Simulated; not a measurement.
Input for the program (plane-wave DFT, PAW):

```yaml
crystal:
  lattice:
    - [-1.8828744169, 1.8828744169, 7.3679823792]
    - [1.8828744169, -1.8828744169, 7.3679823792]
    - [1.8828744169, 1.8828744169, -7.3679823792]
  atoms:
    - { symbol: Cs, position: [0.0, 0.0, 0.0] }
    - { symbol: Co, position: [0.75, 0.25, 0.5], spin: 3.0 }
    - { symbol: Co, position: [0.25, 0.75, 0.5], spin: 3.0 }
    - { symbol: S, position: [0.34345614, 0.34345614, 0.0] }
    - { symbol: S, position: [0.65654386, 0.65654386, 0.0] }
basis:
  ecutwfc: 420
kpoints:
  mp_grid: { grid: [14, 14, 14] }
hamiltonian:
  xc: pbe
scf:
  occupations: { method: gaussian, width: 0.1 }
output:
  forces: true
  stress: true
  eigenvalues: true
  populations: true
  write_density: true
  write_potential: true
  elf: true
  volumetric_format: npy
magnetization:
  spin_polarized: true
```

Run as
```bash
dft run input.yaml --threads 1 --pin off --max-ram 2560MiB --backend cpu --events-out ev --progress --plain --runs-dir out
```

Method: DFT PBE, scalar-relativistic, plane waves, PAW.

From the run's log, abridged (final results; tables in files aren't shown):

```
SCF 1 converged in 15 iterations: F = -17729.950294 eV  dr2 = 3.54e-8
SCF converged after 15 iterations
Magnetization: 4.1046 μB (29.5523 up, 25.4477 down)
Absolute magnetization: 4.2248 μB (∫|ρ↑−ρ↓|, with the PAW one-centre terms)
Spin contamination: 0.0491 ħ² per cell (⟨S²⟩ above its minimum at these occupations)
Per-site moments (μB) at R_I (Å): [(0.01998917, 1.45325762), (1.79691399, 0.96226651), (1.79691399, 0.96226651), (0.13630080, 0.96226651), (0.13630080, 0.96226651)]
Free energy (F): -17729.950294 eV
Harris-Foulkes:  -17729.950294 eV  (|F-HF|=2.81e-8)
Internal energy: -17729.927708 eV  (E = F + TS)
E sigma→0 (E₀):  -17729.939001 eV
Entropy (-TS):   -0.022586 eV (-4.517 meV/atom)
Fermi energy:    9.594831 eV
--- Per-component energies (eV) ---
  E_band       = -778.624183
  E_kinetic    = 1257.787244
  E_local      = -11578.053407  (includes V_loc(G=0)·N_el)
  E_nonlocal   = 1008.580583
  E_hartree    = 5129.542418
  E_xc         = -684.313490
  E_vxc        = -708.882656  (∫ρ·V_xc dr)
  E_paw        = -9303.760427  (= ΣΔE_a)
  E_vpaw       = -1017.166695  (= ΣTr[D̂ρ^β])
  E_aug_tail   = 0.000158  (compensation charges beyond the density's cutoff)
  E_ewald      = -3559.710787
  E_smearing   = -0.022586  (= −TS)
--- Forces (eV/Å), atoms counted from 1 ---
  atom   1  Cs     0.00000000     0.00000000     0.00000000
  atom   2  Co     0.00000000     0.00000000     0.00000000
  atom   3  Co     0.00000000     0.00000000     0.00000000
  atom   4  S      0.00000000     0.00000000    -0.76331875
  atom   5  S      0.00000000     0.00000000     0.76331875
--- Stress (GPa, compression-positive) ---
       -1.421606       0.000000       0.000000
        0.000000      -1.421606       0.000000
        0.000000       0.000000      -3.274208
  P = ⅓ Tr σ = -2.0391 GPa (-20.391 kbar)
--- Band table (eV; the first three rows and the last of 488) ---
  k-point 0 ↑: bands = ["-86.3781", "-86.3632", "-49.7308", "-49.7308", "-49.6563", "-49.6563", "-49.6022", "-49.5860", "-12.8501", "-4.6039", "-3.9388", "0.4673", "1.0316", "1.0316", "3.7517", "4.7782", "4.9129", "4.9129", "5.7222", "5.7222", "6.0292", "7.6536", "7.7190", "8.0833", "8.2158", "8.2158", "8.6254", "9.1977", "9.9897", "9.9897", "11.4957", "11.8951", "12.5965", "13.6605", "14.2914", "15.4169", "15.4169"]
  k-point 1 ↑: bands = ["-86.3778", "-86.3636", "-49.7312", "-49.7268", "-49.6604", "-49.6559", "-49.6018", "-49.5864", "-12.8320", "-4.5627", "-3.9160", "0.4635", "0.9258", "0.9491", "3.8651", "4.8027", "4.8167", "4.9388", "5.5846", "5.7208", "6.0769", "7.6582", "7.6728", "8.0308", "8.0327", "8.1152", "8.6902", "9.2534", "9.8059", "9.8407", "11.8898", "12.1950", "12.7570", "13.8267", "14.5184", "15.1977", "15.7000"]
  k-point 2 ↑: bands = ["-86.3768", "-86.3646", "-49.7325", "-49.7155", "-49.6720", "-49.6550", "-49.6006", "-49.5875", "-12.7809", "-4.4445", "-3.8540", "0.4611", "0.6787", "0.7290", "4.0693", "4.6475", "4.8759", "5.0117", "5.2144", "5.7059", "6.2027", "7.5952", "7.6214", "7.6722", "7.8869", "7.8938", "8.7866", "9.2677", "9.5085", "9.5742", "12.6534", "12.9657", "13.2251", "14.3756", "14.6941", "15.1355", "15.6361"]
  k-point 243 ↓: bands = ["-84.2406", "-84.2247", "-47.6114", "-47.6114", "-47.5862", "-47.5684", "-47.5296", "-47.5296", "-12.8373", "-4.5268", "-3.5929", "0.4349", "1.0510", "1.0510", "4.5216", "4.9330", "5.6914", "5.6914", "6.2184", "6.2184", "7.5765", "8.9695", "9.0070", "9.1493", "9.9160", "10.0748", "10.0748", "10.6372", "11.2033", "11.2033", "12.1525", "12.9215", "13.0915", "13.5742", "14.9258", "15.7346", "16.3874"]
--- Löwdin populations: 5 sites ---
  site symbol q [e]    m [muB]
     0     Cs      8.2159     0.0112
     1     Co     16.4112     1.7669
     2     Co     16.4112     1.7669
     3      S      6.6359     0.3048
     4      S      6.6359     0.3048
  spilling = 0.012543 (of n_electrons = 55.000000)
```

The run converged.

The run took 3.8 min on 1 thread of Arm Neoverse V2 (shared host), peak memory 1.3 GiB.

Spin-orbit coupling is left out, which matters for the bands of heavy elements. Moments started parallel, and an antiferromagnetic order may lie lower.